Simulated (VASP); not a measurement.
A calculation with VASP 6.6.1 of MnAu (native input, structure from a POSCAR):

INCAR

```
SYSTEM = MnAu
PREC = Accurate
ENCUT = 500
EDIFF = 1E-6
ISMEAR = 0
SIGMA = 0.02
LREAL = .False.
LASPH = .True.
NELM = 150
ALGO = Fast
ISIF = 2
LWAVE = .False.
LCHARG = .False.
ISPIN = 2
MAGMOM = 0 4
LORBIT = 11
LMAXMIX = 4
GGA = PE
```

The input KPOINTS:

```
regular mesh
0
Gamma
  8 8 8
  0 0 0
```

Contents of POSCAR:

```
MnAu
1.0
    3.2077580700      0.0000000000      0.0000000000
    0.0000000000      3.2077580700      0.0000000000
    0.0000000000      0.0000000000      3.2077580700
Au Mn
1 1
Direct
    0.0000000000      0.0000000000      0.0000000000
    0.5000000000      0.5000000000      0.5000000000
```

Potentials or basis: VASP PAW PBE potentials, release 64 (Au, Mn).

Command:

```bash
$ cat potpaw_PBE.64/Au/POTCAR potpaw_PBE.64/Mn/POTCAR > POTCAR
$ mpirun -np 1 vasp_std > vasp.out
```

The cell comes from a database or a generator and needn't be the stable form of this composition.

Write the same calculation in another form: ASE script, structure typed inline.

As run:

Contents of run.py:

```python
from ase import Atoms
from ase.calculators.vasp import Vasp
from ase.dft.bandgap import bandgap

atoms = Atoms(
    ['Au', 'Mn'],
    cell=[[3.20775807, 0.0, 0.0], [0.0, 3.20775807, 0.0], [0.0, 0.0, 3.20775807]],
    scaled_positions=[[0.0, 0.0, 0.0], [0.5, 0.5, 0.5]],
    pbc=True,
)
atoms.set_initial_magnetic_moments([0.0, 4.0])
calc = Vasp(
    directory='calc',
    xc='pbe',
    pp='PBE',
    setups='minimal',
    prec='Accurate',
    encut=500,
    ediff=1e-06,
    ismear=0,
    sigma=0.02,
    lreal=False,
    lasph=True,
    nelm=100,
    algo='Fast',
    isif=2,
    lwave=False,
    lcharg=False,
    ispin=2,
    lorbit=11,
    lmaxmix=4,
    kpts=[8, 8, 8],
    gamma=True,
    nbands=20,
)
atoms.calc = calc

print('energy (eV):', atoms.get_potential_energy())
print('free energy (eV):', atoms.get_potential_energy(force_consistent=True))
print('forces (eV/A):')
print(atoms.get_forces())
print('stress (eV/A^3, Voigt):', atoms.get_stress())
print('Fermi level (eV):', calc.get_fermi_level())
print('moment (muB):', atoms.get_magnetic_moment())
print('site moments (muB):', atoms.get_magnetic_moments())
gap, top, bottom = bandgap(calc)
print('band gap (eV):', gap, 'from (spin, k, band)', top, 'to', bottom)
```

Potentials or basis: VASP PAW PBE potentials, release 64 (Au, Mn).

Launch:

```bash
$ python run.py
```

Both were run:

|  | native input, structure from a POSCAR | ASE script, structure typed inline |
| --- | --- | --- |
| Pressure | 0.4 GPa | 0.4 GPa |
| Band gap on the k mesh | none (metal or under the smearing width) | none (metal or under the smearing width) |
| Net moment | 4.05 μB per cell | 4.05 μB per cell |
| Site moments | Au +0.04; Mn +3.86 μB | Au +0.04; Mn +3.86 μB |
| Valence electrons inside the program's atomic spheres | Au 9.73; Mn 5.45 | Au 9.73; Mn 5.45 |

Keys that steer only the numerical path or the files written may differ.

Run times: of two timed runs behind this (PBE single point; inputs of 2 atoms), the shorter needed 20 s of wall time and the longer 25 s, on one MPI rank of Intel Xeon Platinum 8488C (Sapphire Rapids). The hosts were shared with other jobs.
